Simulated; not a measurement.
## Settings and field gradients in CsLiH₄N₂

Cell: a Materials Project structure (computed, not necessarily an observed phase), taken as it stands.

Space group P6_222 (No. 180); a = 6.5028, c = 8.5108 Å, γ = 120.00°.

| site | Wyckoff | site symmetry | x | y | z |
| --- | --- | --- | --- | --- | --- |
| Cs | 3d | 222 | 0.5000 | 0.0000 | 0.5000 |
| Li | 3a | 222 | 0.0000 | 0.0000 | 0.0000 |
| H | 12k | 1 | 0.0882 | 0.6941 | 0.7880 |
| N | 6j | ..2 | 0.8594 | 0.7188 | 0.5000 |

One atom of each set is listed.

Reference run. Computed with an electronic-structure code: DFT, PBE, plane waves and PAW, scalar-relativistic, 420 eV cutoff, Γ-centred 5×5×4 k-points, Fermi–Dirac smearing 0.02 eV.

It gives V_zz (10²¹ V/m²) Cs 10.66 (η 0.24), N -7.24 (η 0.79), H 3.80 (η 0.12), among others. Each of these runs changes the input as listed (caps on SCF iterations aside):

A. basis.xc_grid: not typed → 1; hamiltonian.xc: pbe → pbesol
B. scf.occupations.width: 0.02 → not typed; scf.occupations.method: fermi_dirac → tetrahedron_uncorrected; scf.lower_state_search: not typed → off

(1) How does each run end, and how far do the gradients move?

Answers

(1) 

```
run   Cs V_zz (η)    N V_zz (η)   H V_zz (η)  largest change of a gradient tensor, all atoms                           note
  A  10.56 (0.23)  -6.84 (0.80)  3.84 (0.11)                                            0.40  converged; another functional
  B  10.66 (0.24)  -7.24 (0.79)  3.80 (0.12)                                            0.00                      converged
```

Run A moves them most, on N (V_zz from -7.24 to -6.84).

Run A changes basis.xc_grid, hamiltonian.xc together, so the table can't tell their shares apart.

On the reference run: Without spin–orbit coupling (the program notes it for Cs) the gradients can shift by some per cent, and by up to a factor of two, as the program warns. With these PAW files V_zz is typically within 2 to 3 % of all-electron values, but misses above 10 % occur on Li.

Run times: 3 timed runs behind this (inputs of 24 atoms) took 37 to 50 s of wall time each, on one thread of Arm Neoverse V1. Launch command: `dft run input.yaml --threads 1 --pin off --max-ram 2560MiB --backend cpu --events-out ev --progress --plain --runs-dir out`. The hosts were shared with other jobs. The program was a development build.
